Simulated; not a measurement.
# Sc2Si2O7: from the start to rest

Aim: in Sc2Si2O7, a crystal from a database, its volume scaled a little, relax cell and atoms, then read levels, charges and fields where it ends.

All numbers below are computed with an electronic-structure code (DFT, PBE, no spin polarisation, plane waves, PAW).

## (1) The cell

It takes space group C2/m (No. 12, monoclinic). Conventional cell: a = 6.504 Å, b = 8.507 Å, c = 4.700 Å, α = 90.00°, β = 103.13°, γ = 90.00°. Around Sc (site symmetry 2) lie 6 O at 2.12 to 2.19 Å. Si (site symmetry m) has 4 O at 1.54 to 1.63 Å as nearest neighbours. O (site symmetry 2/m) is surrounded by 2 Si at 1.54 Å. O (site symmetry m) is surrounded by 1 Si at 1.61 Å and 2 Sc at 2.12 Å. Around O (site symmetry 1) lie 1 Si at 1.63 Å and 2 Sc at 2.16 to 2.19 Å.

Coordinates:

```cif
data_structure
_symmetry_space_group_name_H-M 'P 1'
_symmetry_Int_Tables_number 1
_cell_length_a 5.3543
_cell_length_b 5.3543
_cell_length_c 4.6997
_cell_angle_alpha 82.069
_cell_angle_beta 82.069
_cell_angle_gamma 105.199
_cell_volume 126.62
loop_
_atom_site_label
_atom_site_type_symbol
_atom_site_fract_x
_atom_site_fract_y
_atom_site_fract_z
_atom_site_occupancy
Sc1 Sc 0.30000 0.70000 0.50000 1
Sc2 Sc 0.70000 0.30000 0.50000 1
Si1 Si 0.22200 0.22200 0.06400 1
Si2 Si 0.77800 0.77800 0.93600 1
O1 O 0.00000 0.00000 0.00000 1
O2 O 0.40300 0.40300 0.76700 1
O3 O 0.59700 0.59700 0.23300 1
O4 O 0.40000 0.10000 0.26900 1
O5 O 0.90000 0.60000 0.73100 1
O6 O 0.60000 0.90000 0.73100 1
O7 O 0.10000 0.40000 0.26900 1
```

It starts from an earlier solution of the starting cell (checkpoint.read).

## (2) The walk to rest

File input.yaml:

```yaml
crystal:
  lattice:
    - [3.252084, 4.253488, 0.0]
    - [3.252084, -4.253488, 0.0]
    - [1.067576, 0.0, -4.576793]
  atoms:
    - { symbol: Sc, position: [0.3, 0.7, 0.5] }
    - { symbol: Sc, position: [0.7, 0.3, 0.5] }
    - { symbol: Si, position: [0.222, 0.222, 0.064] }
    - { symbol: Si, position: [0.778, 0.778, 0.936] }
    - { symbol: O, position: [0.0, 0.0, 0.0] }
    - { symbol: O, position: [0.403, 0.403, 0.767] }
    - { symbol: O, position: [0.597, 0.597, 0.233] }
    - { symbol: O, position: [0.4, 0.1, 0.269] }
    - { symbol: O, position: [0.9, 0.6, 0.731] }
    - { symbol: O, position: [0.6, 0.9, 0.731] }
    - { symbol: O, position: [0.1, 0.4, 0.269] }
  symmetry: { tolerance: 0.0003 }
kpoints:
  mp_grid: { grid: [4, 4, 4], shift: [0, 0, 0] }
magnetization:
  spin_polarized: false
scf:
  occupations: { method: fermi_dirac, width: 0.0156 }
  lower_state_search: "off"
hamiltonian:
  pseudopotentials: { kind: paw }
  xc: pbe
basis:
  ecutwfc: 420
  fft_grid_basis: typed
relax:
  max_steps: 80
  cell: { p_target: 0.0 }
output:
  forces: true
  stress: true
  eigenvalues: true
  populations: true
  elf: true
  write_potential: true
  volumetric_format: npy
  dos:
    e_range: [-12, 8]
    de: 0.05
    projected: { site_lists: { O: [O], Sc: [Sc], Si: [Si] } }
  write_density: true
  bader: false
checkpoint:
  read: saved_state
```

On the command line:

```
dft run input.yaml --threads 2 --pin off --max-ram 3584MiB --backend cpu --events-out ev --progress --plain --runs-dir out
```

What it wrote, shortened:

```text
Warning: checkpoint.read: basis.xc_grid differs: saved 1, current 2 (points along each axis for each point of the dense box; where the key is left out runs that use forces, runs that use the stress, dielectric runs by a finite field, finite-displacement phonons, runs of [...]
Warning: RAYON_NUM_THREADS=2 ignored (pool sized by the plan → 2); use --threads N
[...]
Pseudopotentials: kind: paw
Pseudopotential: Sc, paw, valence charge 11, recommended cutoff 420 eV (normal), Sc.paw
Pseudopotential: Si, paw, valence charge 4, recommended cutoff 420 eV (normal), Si.paw
Pseudopotential: O, paw, valence charge 6, recommended cutoff 420 eV (normal), O.paw
Functional definition: PBE
[...]
Crystal: 11 atoms, lattice volume = 126.619 Å³
Basis set: ecut = 420 eV, 2445 PW (Γ), exchange–correlation on 72×72×64 points (8 copies of the dense FFT grid, shifted against one another)
Bands: 47, of which v1, the nominal top of the filled ones, is band 36 counted from 1 (35 counted from 0)
Symmetry: 4 space group operations
Space group: C2/m (ITA 12), of the structure as read, at distance tolerance 1.5e-3 Å
k-points: 24 of 64
[...]
SCF iter   1: F=—  HF=-9531.615199 eV  |F-HF|=—  |Δ(HF+E_count)|=         —  Δρ=5.78e-4  dr2=1.26e-4  ethr=4.28e-7  ⟨swp⟩=3.4  Hψ=7748  notcnv=0
[...]
relax step   1: F+E_penalty+E_count = -9531.61704332 eV  Δ(F+E_penalty+E_count) = +0.000e0 eV  max|allowed force component| = 4.175e0 eV/Å  Δτ_max = 0.0000 Å  P = +7.104 GPa  Ω = 126.619 Å³  (5 SCF iters, dr2 threshold 1.00e-7 eV, accepted)
[...]
relax step   4: F+E_penalty+E_count = -9532.67775729 eV  Δ(F+E_penalty+E_count) = -1.089e-1 eV  max|allowed force component| = 1.517e-1 eV/Å  Δτ_max = 0.0564 Å  P = +0.086 GPa  Ω = 129.377 Å³  energy of the carried Pulay correction = -1.101e-2 eV  (7 SCF iters, dr2 threshold 1.10e-6 eV, accepted)
[...]
relax step   5: F+E_penalty+E_count = -9532.67913258 eV  Δ(F+E_penalty+E_count) = -1.375e-3 eV  max|allowed force component| = 1.618e-2 eV/Å  Δτ_max = 0.0084 Å  P = -0.042 GPa  Ω = 129.536 Å³  energy of the carried Pulay correction = -1.163e-2 eV  (5 SCF iters, dr2 threshold 1.10e-6 eV, accepted)
[...]
SCF iter   2: F=—  HF=-9532.679504 eV  |F-HF|=—  |Δ(HF+E_count)|=   2.62e-4  Δρ=1.35e-4  dr2=1.78e-5  ethr=7.69e-8  ⟨swp⟩=2.4  Hψ=1600  notcnv=0
```

## (3) The log goes on

Output, continued, shortened:

```text
SCF iter   3: F=—  HF=-9532.679499 eV  |F-HF|=—  |Δ(HF+E_count)|=   4.90e-6  Δρ=5.43e-5  dr2=3.01e-6  ethr=2.47e-8  ⟨swp⟩=2.0  Hψ=1601  notcnv=0
[...]
relax step   6: F+E_penalty+E_count = -9532.67949854 eV  Δ(F+E_penalty+E_count) = -3.660e-4 eV  max|allowed force component| = 5.014e-3 eV/Å  Δτ_max = 0.0023 Å  P = +0.003 GPa  Ω = 129.475 Å³  energy of the carried Pulay correction = -1.139e-2 eV  (5 SCF iters, dr2 threshold 4.14e-8 eV, accepted)
[...]
relax step   8: F+E_penalty+E_count = -9532.69205011 eV  Δ(F+E_penalty+E_count) = +4.206e-4 eV  max|allowed force component| = 1.750e-3 eV/Å  Δτ_max = 0.0005 Å  P = +0.015 GPa  Ω = 129.602 Å³  energy of the carried Pulay correction = -5.005e-4 eV  (5 SCF iters, dr2 threshold 1.05e-7 eV, accepted)
[...]
    - { symbol: O, position: [2.623597129959292e-20, 7.697993270771661e-21, -1.0337072324204508e-19] }
    - { symbol: O, position: [0.3947084843142362, 0.3947084843142362, 0.7800517942677151] }
    - { symbol: O, position: [0.605291515685764, 0.605291515685764, 0.2199482057322851] }
    - { symbol: O, position: [0.39245252606508446, 0.0771966496909218, 0.2885443303269903] }
    - { symbol: O, position: [0.9228033503090782, 0.6075474739349157, 0.7114556696730099] }
    - { symbol: O, position: [0.6075474739349157, 0.9228033503090782, 0.7114556696730099] }
    - { symbol: O, position: [0.0771966496909218, 0.39245252606508446, 0.2885443303269903] }
--- Löwdin populations: 11 sites ---
  site symbol       q [e]
     0     Sc      9.6655
     1     Sc      9.6655
     2     Si      2.3341
     3     Si      2.3341
     4      O      6.8046
     5      O      6.7613
     6      O      6.7613
     7      O      6.7781
     8      O      6.7781
     9      O      6.7781
    10      O      6.7781
  spilling = 0.007796 (of n_electrons = 72.000000)
```

Wall time 55 s (2 threads of Arm Neoverse V1, shared host); peak memory 0.47 GiB.

Relaxation path:

| step | energy from step 1 (eV/cell) | largest force component (eV/Å) | pressure (GPa) | volume (Å³) |
| --- | --- | --- | --- | --- |
| 1 | 0.0000 | 4.1746 | 7.10 | 126.62 |
| 2 | -0.6513 | 2.1161 | 3.51 | 128.26 |
| 3 | -0.9519 | 1.3123 | 1.66 | 128.93 |
| 4 | -1.0607 | 0.1517 | 0.09 | 129.38 |
| 5 | -1.0621 | 0.0162 | -0.04 | 129.54 |
| 6 | -1.0625 | 0.0050 | 0.00 | 129.47 |
| 7 | -1.0754 | 0.0050 | 0.18 | 129.47 |
| 8 | -1.0750 | 0.0018 | 0.01 | 129.60 |
| 9 | -1.0755 | 0.0017 | 0.02 | 129.60 |

Step 1 is the start. Steps 7, 9 repeat the geometry before on a plane-wave basis chosen anew for that cell, so the energy can jump there without any move; the table keeps such jumps.

| input's cell | before | after | change |
| --- | --- | --- | --- |
| a (Å) | 5.354 | 5.396 | +0.8 % |
| b (Å) | 5.354 | 5.396 | +0.8 % |
| c (Å) | 4.700 | 4.733 | +0.7 % |
| α (°) | 82.07 | 82.20 | +0.13° |
| β (°) | 82.07 | 82.20 | +0.13° |
| γ (°) | 105.20 | 105.25 | +0.05° |
| volume (Å³/atom) | 11.51 | 11.78 | +2.4 % |

The largest move, 0.14 Å, apart from the change of the cell, is shared by several atoms, Si4 among them.

## (4) States by energy

States per cell by energy window, from dos.tsv and pdos.tsv (tetrahedra; eV from the Fermi level):

| from | to | total | O p | Sc d |
| --- | --- | --- | --- | --- |
| -6.5 | -6.0 | 2.37 | 1.77 | 0.16 |
| -6.0 | -5.5 | 3.00 | 2.30 | 0.18 |
| -5.5 | -5.0 | 2.67 | 2.15 | 0.16 |
| -5.0 | -4.5 | 5.32 | 4.52 | 0.45 |
| -4.5 | -4.0 | 4.78 | 4.18 | 0.37 |
| -4.0 | -3.5 | 3.96 | 3.57 | 0.21 |
| -3.5 | -3.0 | 4.18 | 3.87 | 0.17 |
| -3.0 | -2.5 | 5.45 | 5.12 | 0.22 |
| -2.5 | -2.0 | 2.49 | 2.39 | 0.06 |
| -2.0 | -1.5 | 0.00 | 0.00 | 0.00 |
| -1.5 | -1.0 | 0.00 | 0.00 | 0.00 |
| -1.0 | -0.5 | 0.00 | 0.00 | 0.00 |
| -0.5 | 0.0 | 0.00 | 0.00 | 0.00 |
| 0.0 | 0.5 | 0.00 | 0.00 | 0.00 |
| 0.5 | 1.0 | 0.00 | 0.00 | 0.00 |
| 1.0 | 1.5 | 0.00 | 0.00 | 0.00 |
| 1.5 | 2.0 | 0.00 | 0.00 | 0.00 |
| 2.0 | 2.5 | 0.46 | 0.02 | 0.42 |
| 2.5 | 3.0 | 4.78 | 0.30 | 4.22 |

On the mesh the valence top lies at -2.17 eV and the conduction bottom at 2.17 eV on this scale.

## (5) Charges

Gathered by element (positive charge: electrons given up): Löwdin charges also hold the electrons that the projection spills.

| element | atoms | Löwdin charge (e) |
| --- | --- | --- |
| Sc | 2 | +1.33 |
| Si | 2 | +1.67 |
| O | 7 | -0.80 to -0.76 |

Löwdin charges rest on a small set of atomic orbitals that misses 0.8 % of the electrons, so they need not add up to the cell's charge and can differ from Bader's even in sign.

## (6) Fields in real space

Maps in the plane spanned by b and c at height 0.395 along a (axes of the input's cell), one cell: b runs left to right (16 points from zero), c bottom to top (14 points), 82° apart. Inside the augmentation spheres the fields are the smooth ones.

Valence density. Ten steps from '0' (0.03 e/Å³) to '9' (7.60 e/Å³), finer at the low end (step k begins (100^(k/10) - 1)/99 of the way up):
```
0012456531000000
0012579853101111
1002589974211221
1002479974222222
1001246653444321
1111123334687521
3321111124798732
5653200113688644
8985311123466535
8997421223232235
7986421222211124
4665421111100012
2333322111000001
0122344320000000
```

ELF. Ten even steps from '0' (0.01) to '9' (0.84):
```
0003799962001210
0004897996002553
1005982598102675
1003898897000355
0000599982143011
0100046621788500
5762000002888811
9998200001788715
9799500110268418
9359710133101029
9889720123300039
8999621011210016
4675222100000001
0112367510000000
```

Atoms within 0.2 Å of the plane, in fractions of b and c: O at (0.39, 0.78), O at (0.08, 0.29).

Along short contacts, where the density is least:

| contact | length (Å) | minimum at (fraction) | density (e/Å³) | ELF |
| --- | --- | --- | --- | --- |
| Sc1–O8 | 2.096 | 0.50 | 0.500 | 0.16 |

```
fraction  Sc1–O8
     0.2    5.61
     0.3    2.79
     0.4   0.943
     0.5     0.5
     0.6   0.769
     0.7     1.8
     0.8    4.29
```

(Smooth valence density in e/Å³ at fractions of each contact.)

## (7) Summary of results

| quantity | value |
| --- | --- |
| moves | 6 |
| energy gained | 96.5 meV/atom |
| largest move | 0.14 Å (Si) |
| space group (0.01 Å), before / after | C2/m / C2/m |
| cell | a = 5.396 Å, b = 5.396 Å, c = 4.733 Å, α = 82.20°, β = 82.20°, γ = 105.25° |
| volume | 11.78 Å³/atom (+2.4 %) |
| pressure at the end | 0.02 GPa |
| formation energy (elements from separate runs) | -3.15 eV/atom |
| gap (mesh) | 4.33 eV, indirect |
| least direct gap | 4.50 eV |

What this shows: The volume grew by 2.4 %, and the largest move of an atom is 0.14 Å apart from the change of the cell; the energy fell by 96.5 meV per atom. The run held to 4 symmetry operations, so a lower structure without them is not ruled out. It is gapped: 4.33 eV, with the least direct gap at 4.50 eV; within 0.7 eV of the edges the states project mainly on O p (96 %) below and Sc d (89 %) above. Gaps from semilocal functionals tend to lie below the measured ones. Against the elements' reference phases (Sc hcp, Si diamond, O2 molecule; separate runs with the same functional) the formation energy is -3.15 eV per atom, so it is bound against them, though other compounds may compete.
